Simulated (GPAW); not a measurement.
# DyTe (Fm-3m) in GPAW: convergence with k mesh

Aim: find how far k mesh must go before the results for DyTe settle, at PBE. This setting moves, with any that are tied to it; all else stays.

Everything below comes from runs of GPAW 26.7.0. Logs are shortened: lines on timing, memory, paths and dates and some standing lists are left out, and cuts for length are marked. The log counts tension as positive stress, the text compression.

### Step 1. Starting point

It takes space group Fm-3m (No. 225, cubic). The conventional cell has a = 6.092 Å, b = 6.092 Å, c = 6.092 Å, α = 90.00°, β = 90.00°, γ = 90.00°. Around Dy (site symmetry m-3m) lie 6 Te at 3.05 Å. Te (site symmetry m-3m) is surrounded by 6 Dy at 3.05 Å.

### Step 2. With k mesh 2 × 2 × 2

The input, run.py:

```python
from ase.dft.bandgap import bandgap
from ase.io import read, write
from ase.units import GPa
from gpaw import GPAW, PW

atoms = read('POSCAR')
atoms.set_initial_magnetic_moments([5.0, 0.0])

calc = GPAW(mode=PW(800),
            xc='PBE',
            kpts={'size': (2, 2, 2), 'gamma': True},
            occupations={'name': 'fermi-dirac', 'width': 0.05},
            nbands=27,
            convergence={'density': 1e-05, 'energy': 1e-05},
            maxiter=100,
            txt='gpaw.txt')
atoms.calc = calc
energy = atoms.get_potential_energy()
forces = atoms.get_forces()
stress = atoms.get_stress()
calc.write('gs.gpw')
write('result.traj', atoms)
print(f'Energy: {energy:.6f} eV')
print('Forces (eV/A):')
print(forces.round(4))
print('Stress (GPa):', (stress / GPa).round(3))
print('Moments:', calc.get_magnetic_moments().round(3))
print('Fermi level:', round(calc.get_fermi_level(), 4), 'eV')
print(f'Gap: {bandgap(calc)[0]:.4f} eV, direct: {bandgap(calc, direct=True)[0]:.4f} eV')
```

The input, POSCAR:

```
DyTe
1.0
    0.0000000000      3.0460000000      3.0460000000
    3.0460000000      0.0000000000      3.0460000000
    3.0460000000      3.0460000000      0.0000000000
Dy Te
1 1
Direct
    0.0000000000      0.0000000000      0.0000000000
    0.5000000000      0.5000000000      0.5000000000
```

Potentials or basis: GPAW PAW data sets (gpaw-data 1.2.1), pw.

Command:

```sh
$ OMP_NUM_THREADS=1 python run.py
```

gpaw.txt:

```text
__  _  _
 | _ |_)|_||  |
 |__||  | ||/\| - 26.7.0

Input parameters:
  mode=PW(ecut=800.0),
  convergence={'density': 1e-05, 'energy': 1e-05},
  kpts=MonkhorstPack(size=(2, 2, 2), gamma=True),
  maxiter=100,
  nbands=27,
  occupations=Occupations(name='fermi-dirac', width=0.05),
  xc=XC(name='PBE')

Diagonalizing LCAO Hamiltonian
Converting LCAO to pw mode

                Te

       Dy

Atoms  # Å, Bohr magnetons
|   | symbol |        x |        y |        z |    initial magnetic moments |
|---|--------|----------|----------|----------|-----------------------------|
| 0 |     Dy | 0.000000 | 0.000000 | 0.000000 | ( 0.0000,  0.0000,  5.0000) |
| 1 |     Te | 3.046000 | 3.046000 | 3.046000 | ( 0.0000,  0.0000,  0.0000) |

Unit cell  # Å
| periodic |        x |        y |        z |  lengths |    angles |
|----------|----------|----------|----------|----------|-----------|
|      yes | 0.000000 | 3.046000 | 3.046000 | 4.307695 | 60.000000 |
|      yes | 3.046000 | 0.000000 | 3.046000 | 4.307695 | 60.000000 |
|      yes | 3.046000 | 3.046000 | 0.000000 | 4.307695 | 60.000000 |

Number of symmetries: 48
Symmetry operations  # r_c * U_cc + t_c -> r_c
|    | kind |            matrix            |
|----|------|------------------------------|
|  0 |  σ   |  1, 0, 0,  1, 0,-1,  1,-1, 0 |
|  1 |  C2  |  1, 0, 0,  1,-1, 0,  1, 0,-1 |
|  2 |  E   |  1, 0, 0,  0, 1, 0,  0, 0, 1 |
|  3 |  σ   |  1, 0, 0,  0, 0, 1,  0, 1, 0 |
|  4 |  C4  |  1, 0,-1,  1, 0, 0,  1,-1, 0 |
|  5 |  S6  |  1, 0,-1,  1,-1, 0,  1, 0, 0 |
|  6 |  σ   |  1, 0,-1,  0, 1,-1,  0, 0,-1 |
|  7 |  C3  |  1, 0,-1,  0, 0,-1,  0, 1,-1 |
|  8 |  S6  |  1,-1, 0,  1, 0, 0,  1, 0,-1 |
|  9 |  C4  |  1,-1, 0,  1, 0,-1,  1, 0, 0 |
| 10 |  C3  |  1,-1, 0,  0,-1, 1,  0,-1, 0 |
| 11 |  σ   |  1,-1, 0,  0,-1, 0,  0,-1, 1 |
| 12 |  σ   |  0, 1, 0,  1, 0, 0,  0, 0, 1 |
| 13 |  C4  |  0, 1, 0,  0, 1,-1, -1, 1, 0 |
| 14 |  C3  |  0, 1, 0,  0, 0, 1,  1, 0, 0 |
| 15 |  S6  |  0, 1, 0, -1, 1, 0,  0, 1,-1 |
| 16 |  C2  |  0, 1,-1,  1, 0,-1,  0, 0,-1 |
| 17 |  σ   |  0, 1,-1,  0, 1, 0, -1, 1, 0 |
| 18 |  S4  |  0, 1,-1,  0, 0,-1,  1, 0,-1 |
| 19 |  C4  |  0, 1,-1, -1, 1, 0,  0, 1, 0 |
| 20 |  C3  |  0, 0, 1,  1, 0, 0,  0, 1, 0 |
| 21 |  σ   |  0, 0, 1,  0, 1, 0,  1, 0, 0 |
| 22 |  S6  |  0, 0, 1,  0,-1, 1, -1, 0, 1 |
| 23 |  C4  |  0, 0, 1, -1, 0, 1,  0,-1, 1 |
| 24 |  S4  |  0, 0,-1,  1, 0,-1,  0, 1,-1 |
| 25 |  C3  |  0, 0,-1,  0, 1,-1,  1, 0,-1 |
| 26 |  C2  |  0, 0,-1,  0,-1, 0, -1, 0, 0 |
| 27 |  S6  |  0, 0,-1, -1, 0, 0,  0,-1, 0 |
| 28 |  S4  |  0,-1, 1,  1,-1, 0,  0,-1, 0 |
| 29 |  C4  |  0,-1, 1,  0, 0, 1, -1, 0, 1 |
| 30 |  C2  |  0,-1, 1,  0,-1, 0,  1,-1, 0 |
| 31 |  σ   |  0,-1, 1, -1, 0, 1,  0, 0, 1 |
| 32 |  C3  |  0,-1, 0,  1,-1, 0,  0,-1, 1 |
| 33 |  S6  |  0,-1, 0,  0, 0,-1, -1, 0, 0 |
| 34 |  S4  |  0,-1, 0,  0,-1, 1,  1,-1, 0 |
| 35 |  C2  |  0,-1, 0, -1, 0, 0,  0, 0,-1 |
| 36 |  C2  | -1, 1, 0,  0, 1, 0,  0, 1,-1 |
| 37 |  S6  | -1, 1, 0,  0, 1,-1,  0, 1, 0 |
| 38 |  S4  | -1, 1, 0, -1, 0, 1, -1, 0, 0 |
| 39 |  C3  | -1, 1, 0, -1, 0, 0, -1, 0, 1 |
| 40 |  S6  | -1, 0, 1,  0, 0, 1,  0,-1, 1 |
| 41 |  C2  | -1, 0, 1,  0,-1, 1,  0, 0, 1 |
| 42 |  C3  | -1, 0, 1, -1, 1, 0, -1, 0, 0 |
| 43 |  S4  | -1, 0, 1, -1, 0, 0, -1, 1, 0 |
| 44 |  C2  | -1, 0, 0,  0, 0,-1,  0,-1, 0 |
| 45 |  i   | -1, 0, 0,  0,-1, 0,  0, 0,-1 |
| 46 |  σ   | -1, 0, 0, -1, 1, 0, -1, 0, 1 |
| 47 |  C2  | -1, 0, 0, -1, 0, 1, -1, 1, 0 |

BZ-sampling:
  Number of BZ points: 8
  Number of IBZ points: 3

  Monkhorst-Pack size: [2, 2, 2]
  Monkhorst-Pack shift: [0.25, 0.25, 0.25]

K-points  # in reciprocal-cell coordinates
|   |                                coordinates |     weight |
|---|--------------------------------------------|------------|
| 0 | (  0.00000000,   0.00000000,   0.00000000) | 0.12500000 |
| 1 | (  0.50000000,   0.50000000,   0.00000000) | 0.37500000 |
| 2 | (  0.50000000,   0.50000000,   0.50000000) | 0.50000000 |

Plane wave coefficients: 2914
Cutoff: 800.0 eV

Spin-components: 2 (collinear spins)
Bands:           27
Projectors:      13
Spin-degeneracy: 1
Datatype:        complex128

Parallelization:
  kpt:    1
  domain: 1
  band:   1

Density:
  Valence electrons: 26.0
  Components: 2
  Grid points: [30 30 30]
  Charge: 0.0  # |e|

Potential:
  Grid points: [30 30 30]

species:
  Dy:
    name:    Dysprosium
    Z:       66.0
    valence: 20
    core:    46
    charge:  0.0  # [|e|]
    compensation charges:
      type: gauss
      rc: 0.35  # [Å]
      lmax: 2
    cutoffs:
      filter: 1.16  # [Å]
      core: 1.78  # [Å]
    projectors
    | kind |    occ | energy [eV] | rcut [Å] |
    |------|--------|-------------|----------|
    |   5s |  2.000 |     -48.920 |    1.164 |
    |   6s |  2.000 |      -3.747 |    1.164 |
    |   5p |  6.000 |     -25.351 |    1.164 |
    |   6p |  0.000 |      -1.160 |    1.164 |
    |   5d |  0.000 |      -1.171 |    1.164 |
    |   4f | 10.000 |      -3.103 |    1.164 |
    |    d |        |      26.040 |    1.164 |
    |    f |        |      24.108 |    1.164 |

    Using partial waves for Dy as LCAO basis

  Te:
    name:    Tellurium
    Z:       52.0
    valence: 6
    core:    46
    charge:  0.0  # [|e|]
    compensation charges:
      type: gauss
      rc: 0.36  # [Å]
      lmax: 2
    cutoffs:
      filter: 2.09  # [Å]
      core: 3.17  # [Å]
    projectors
    | kind |    occ | energy [eV] | rcut [Å] |
    |------|--------|-------------|----------|
    |   5s |  2.000 |     -15.089 |    1.180 |
    |   5p |  4.000 |      -5.955 |    1.196 |
    |    s |        |      12.123 |    1.180 |
    |    p |        |      21.256 |    1.196 |
    |    d |        |       0.000 |    1.238 |

    Using partial waves for Te as LCAO basis

Reference energy: -515605.137788  # eV

eigensolver:
  PPCG
  Converge bands: occupied
  niter=2

density mixing:
  MSR1-Mixer
  Pratt-step length: 0.05
  Maximum mixing coefficient: 0.75
  Old densities: 10
  SVD Regularization: 0.005
  Good broyden scale: 1.0
  Trust region scale: 1.0
  Backstep threshold: 4.0
  History deletion threshold: 6.0
  Fourier metric: weight=20.0, sigma=0.015

occupation numbers:
  Fermi-Dirac:
    width: 0.0500  # eV

poisson solver:
  ecut: 6400.0  # eV

xc functional:
  name: PBE with 2 nearest neighbor stencil

convergence criteria:
- Maximum integral of absolute [dens]ity change: 1e-05 electrons / valence electron
- Maximum [total energy] change in last 3 cyles: 1e-05 eV / valence electron
- Maximum integral of absolute [eigenst]ate change: 4e-08 eV^2 / valence electron
maximum number of iterations: 100

SCF iterations
|iter     | |      energy | eigst |  dens |  magmom |
|---------|-|-------------|-------|-------|---------|
|iter:   1| |  -23.757498 | -0.04 |       |  +4.8292|
|iter:   2| |  -11.087792 | -0.66 | -0.27 |  +4.6001|
|iter:   3| |  -11.038286 | -2.83 | -1.10 |  +4.6076|
|iter:   4| |  -15.242159 | -1.01 | -1.14 |  +4.7333|
|iter:   5| |  -12.794883 | -2.24 | -0.48 |  +4.7105|
|iter:   6| |  -11.482300 | -2.08 | -0.68 |  +4.6853|
|iter:   7| |  -11.038147 | -2.00 | -0.83 |  +4.6283|
|iter:   8| |  -11.021422 | -3.66 | -1.72 |  +4.6426|
|iter:   9| |  -11.015994 | -3.44 | -1.84 |  +4.6859|
|iter:  10| |  -11.015465 | -4.78 | -2.24 |  +4.7011|
|iter:  11| |  -11.014499 | -4.45 | -2.37 |  +4.7308|
|iter:  12| |  -11.014321 | -5.59 | -2.80 |  +4.7359|
|iter:  13| |  -11.014085 | -5.32 | -2.95 |  +4.7454|
|iter:  14| |  -11.014009 | -5.92 | -3.50 |  +4.7503|
|iter:  15| |  -11.014005c| -7.74c| -3.95 |  +4.7509|
|iter:  16| |  -11.014014c| -7.33 | -3.92 |  +4.7504|
|iter:  17| |  -11.014021c| -7.68c| -4.32 |  +4.7500|
|iter:  18| |  -11.014020c| -8.07c| -5.17c|  +4.7500|

Converged in 18 steps
Energy contributions relative to reference atoms: (reference = -515605.137788)

Energy contributions:
  Kinetic:         -32.076971
  Coulomb:          28.840157
  Zero:              1.337660
  External:          0.000000
  Xc:               -9.027843
  Entropy:          -0.174046
  Spinorbit:         0.000000
  ----------------------------
  Free energy:     -11.101043
  Extrapolated:    -11.014020

dipole moment: (-32.128782, -32.128782, -32.128782)  # |e|*Ang

Total magnetic moment: (0.000000, 0.000000, 4.750000)

Local magnetic moments
|        x |        y |        z |
|----------|----------|----------|
| 0.000000 | 0.000000 | 4.597531 |  # Dy   0
| 0.000000 | 0.000000 | 0.066672 |  # Te   1

Fermi level: 8.585
Eigenvalues  # (at kpt = [0.000, 0.000, 0.000])
| band index |      eig [eV] | occ [0-1] |      eig [eV] | occ [0-1] |
|------------|---------------|-----------|---------------|-----------|
|          0 |       -38.528 |     1.000 |       -36.498 |     1.000 |
|        ... |               |           |               |           |
|          4 |        -3.406 |     1.000 |        -3.302 |     1.000 |
|          5 |         4.957 |     1.000 |         7.327 |     1.000 |
|          6 |         4.957 |     1.000 |         7.327 |     1.000 |
|          7 |         4.957 |     1.000 |         7.327 |     1.000 |
|          8 |         5.074 |     1.000 |         8.551 |     0.666 |
|          9 |         5.120 |     1.000 |         8.664 |     0.172 |
[... 8 lines left out ...]
|         18 |        10.436 |     0.000 |        10.797 |     0.000 |
|         19 |        10.436 |     0.000 |        10.797 |     0.000 |
|        ... |               |           |               |           |
|         26 |        21.214 |     0.000 |        21.713 |     0.000 |

No gap
No difference between direct/indirect transitions

Forces  # eV/Ang
|        x |       y |       z |
|----------|---------|---------|
|  0.00000 | 0.00000 | 0.00000 |  # Dy   0
| -0.00000 | 0.00000 | 0.00000 |  # Te   1

Stress tensor  # eV/Ang^3
|         x |         y |         z |
|-----------|-----------|-----------|
| -0.033230 |  0.000000 |  0.000000 |
|  0.000000 | -0.033230 |  0.000000 |
|  0.000000 |  0.000000 | -0.033230 |

# Writing to gs.gpw (mode='')
```

It took 31 s on 1 thread of Arm Neoverse V1, shared host; peak memory 0.22 GiB.

What came out:

```
Free energy            : -11.1010 eV
Pressure               : 5.3 GPa
Band gap on the k mesh : none (metal or under the smearing width)
Net moment             : 4.75 μB per cell
Site moments           : Dy +4.60; Te +0.07 μB
```

### Step 3. With k mesh 3 × 3 × 3

run.py, as its differences from that of step 2:

```diff
@@ -10,3 +10,3 @@
             xc='PBE',
-            kpts={'size': (2, 2, 2), 'gamma': True},
+            kpts={'size': (3, 3, 3), 'gamma': True},
             occupations={'name': 'fermi-dirac', 'width': 0.05},
```

POSCAR is that of step 2.

Potentials or basis: GPAW PAW data sets (gpaw-data 1.2.1), pw.

Command:

```sh
$ OMP_NUM_THREADS=1 python run.py
```

Run time: 32 s. Hardware: 1 thread of Arm Neoverse V1, shared host; peak memory 0.22 GiB.

What came out:

```
Free energy            : -11.6133 eV
Pressure               : 4.6 GPa
Band gap on the k mesh : none (metal or under the smearing width)
Net moment             : 4.44 μB per cell
Site moments           : Dy +4.46; Te +0.00 μB
```

### Step 4. With k mesh 4 × 4 × 4

run.py, as its differences from that of step 3:

```diff
@@ -10,3 +10,3 @@
             xc='PBE',
-            kpts={'size': (3, 3, 3), 'gamma': True},
+            kpts={'size': (4, 4, 4), 'gamma': True},
             occupations={'name': 'fermi-dirac', 'width': 0.05},
```

POSCAR is that of step 3.

Command:

```sh
$ OMP_NUM_THREADS=1 python run.py
```

Wall time 60 s (1 thread of Arm Neoverse V1, shared host); peak memory 0.23 GiB.

Results (log left out):

* Free energy: -11.5851 eV
* Pressure: 4.6 GPa
* Band gap on the k mesh: none (metal or under the smearing width)
* Net moment: 4.28 μB per cell
* Site moments: Dy +4.41; Te -0.01 μB

### Step 5. With k mesh 5 × 5 × 5

run.py, as its differences from that of step 4:

```diff
@@ -10,3 +10,3 @@
             xc='PBE',
-            kpts={'size': (4, 4, 4), 'gamma': True},
+            kpts={'size': (5, 5, 5), 'gamma': True},
             occupations={'name': 'fermi-dirac', 'width': 0.05},
```

POSCAR is that of step 4.

Command:

```sh
$ OMP_NUM_THREADS=1 python run.py
```

Wall time 73 s (1 thread of Arm Neoverse V1, shared host); peak memory 0.24 GiB.

The run converged. Its results:

```
Free energy            : -11.5799 eV
Pressure               : 4.5 GPa
Band gap on the k mesh : none (metal or under the smearing width)
Net moment             : 4.39 μB per cell
Site moments           : Dy +4.44; Te -0.01 μB
```

### Step 6. With k mesh 6 × 6 × 6

run.py, as its differences from that of step 5:

```diff
@@ -10,3 +10,3 @@
             xc='PBE',
-            kpts={'size': (5, 5, 5), 'gamma': True},
+            kpts={'size': (6, 6, 6), 'gamma': True},
             occupations={'name': 'fermi-dirac', 'width': 0.05},
```

POSCAR is that of step 5.

Potentials or basis: GPAW PAW data sets (gpaw-data 1.2.1), pw.

Command:

```sh
$ OMP_NUM_THREADS=1 python run.py
```

It took 1.8 min on 1 thread of Arm Neoverse V1, shared host; peak memory 0.26 GiB.

It converged, with:

```yaml
Free_energy: -11.5832 eV
Pressure: 4.5 GPa
Band_gap_on_the_k_mesh: none (metal or under the smearing width)
Net_moment: 4.37 μB per cell
Site_moments: Dy +4.43; Te -0.01 μB
```

### Step 7. With k mesh 7 × 7 × 7

run.py, as its differences from that of step 6:

```diff
@@ -10,3 +10,3 @@
             xc='PBE',
-            kpts={'size': (6, 6, 6), 'gamma': True},
+            kpts={'size': (7, 7, 7), 'gamma': True},
             occupations={'name': 'fermi-dirac', 'width': 0.05},
```

POSCAR is that of step 6.

Command:

```sh
$ OMP_NUM_THREADS=1 python run.py
```

Wall time 2.2 min (1 thread of Arm Neoverse V1, shared host); peak memory 0.27 GiB.

Results (log left out):

```
Free energy            : -11.5801 eV
Pressure               : 4.6 GPa
Band gap on the k mesh : none (metal or under the smearing width)
Net moment             : 4.34 μB per cell
Site moments           : Dy +4.42; Te -0.01 μB
```

### Step 8. With k mesh 8 × 8 × 8

run.py, as its differences from that of step 7:

```diff
@@ -10,3 +10,3 @@
             xc='PBE',
-            kpts={'size': (7, 7, 7), 'gamma': True},
+            kpts={'size': (8, 8, 8), 'gamma': True},
             occupations={'name': 'fermi-dirac', 'width': 0.05},
```

POSCAR is that of step 7.

Command:

```sh
$ OMP_NUM_THREADS=1 python run.py
```

It took 3.1 min on 1 thread of Arm Neoverse V1, shared host; peak memory 0.3 GiB.

Results (log left out):

```
Free energy            : -11.5811 eV
Pressure               : 4.6 GPa
Band gap on the k mesh : none (metal or under the smearing width)
Net moment             : 4.38 μB per cell
Site moments           : Dy +4.43; Te -0.01 μB
```

### Step 9. With k mesh 10 × 10 × 10

run.py, as its differences from that of step 8:

```diff
@@ -10,3 +10,3 @@
             xc='PBE',
-            kpts={'size': (8, 8, 8), 'gamma': True},
+            kpts={'size': (10, 10, 10), 'gamma': True},
             occupations={'name': 'fermi-dirac', 'width': 0.05},
```

POSCAR is that of step 8.

Potentials or basis: GPAW PAW data sets (gpaw-data 1.2.1), pw.

Command:

```sh
$ OMP_NUM_THREADS=1 python run.py
```

It took 4.8 min on 1 thread of Arm Neoverse V1, shared host; peak memory 0.36 GiB.

It converged, with:

* Free energy: -11.5813 eV
* Pressure: 4.6 GPa
* Band gap on the k mesh: none (metal or under the smearing width)
* Net moment: 4.38 μB per cell
* Site moments: Dy +4.44; Te -0.01 μB

### Step 10. The series at a glance

| k mesh | energy less the tightest run, at zero smearing (meV/atom) | pressure (GPa) | largest site moment (μB) | SCF cycles | CPU time (s) | peak memory (GiB) |
| --- | --- | --- | --- | --- | --- | --- |
| 2 × 2 × 2 | 241.27 | 5.32 | 4.60 | 18 | 31 | 0.22 |
| 3 × 3 × 3 | -15.31 | 4.62 | 4.46 | 15 | 32 | 0.22 |
| 4 × 4 × 4 | -2.30 | 4.64 | 4.41 | 18 | 60 | 0.23 |
| 5 × 5 × 5 | 0.81 | 4.54 | 4.44 | 18 | 73 | 0.24 |
| 6 × 6 × 6 | -0.94 | 4.55 | 4.43 | 16 | 110 | 0.26 |
| 7 × 7 × 7 | 0.95 | 4.60 | 4.42 | 17 | 130 | 0.27 |
| 8 × 8 × 8 | 0.25 | 4.59 | 4.43 | 17 | 180 | 0.3 |
| 10 × 10 × 10 | 0.00 | 4.56 | 4.44 | 16 | 290 | 0.36 |

Against the tightest run, the energy stays within 1 meV/atom from 5 × 5 × 5 on; the pressure stays within 0.1 GPa from 3 × 3 × 3 on; the largest site moment stays within 0.02 μB from 5 × 5 × 5 on. Meshes of other sizes hit other points, so gaps and Fermi surfaces needn't settle smoothly. The tightest run that finished is the yardstick and may itself not be fully converged.

Caveats: one-centre terms of the f shell are cut off; the magnetic or orbital state may not be the lowest; spin-orbit coupling is left out, which moves the levels of the heavy elements; without U or exact exchange the f levels are misplaced, which can close gaps and shift moments and volumes.
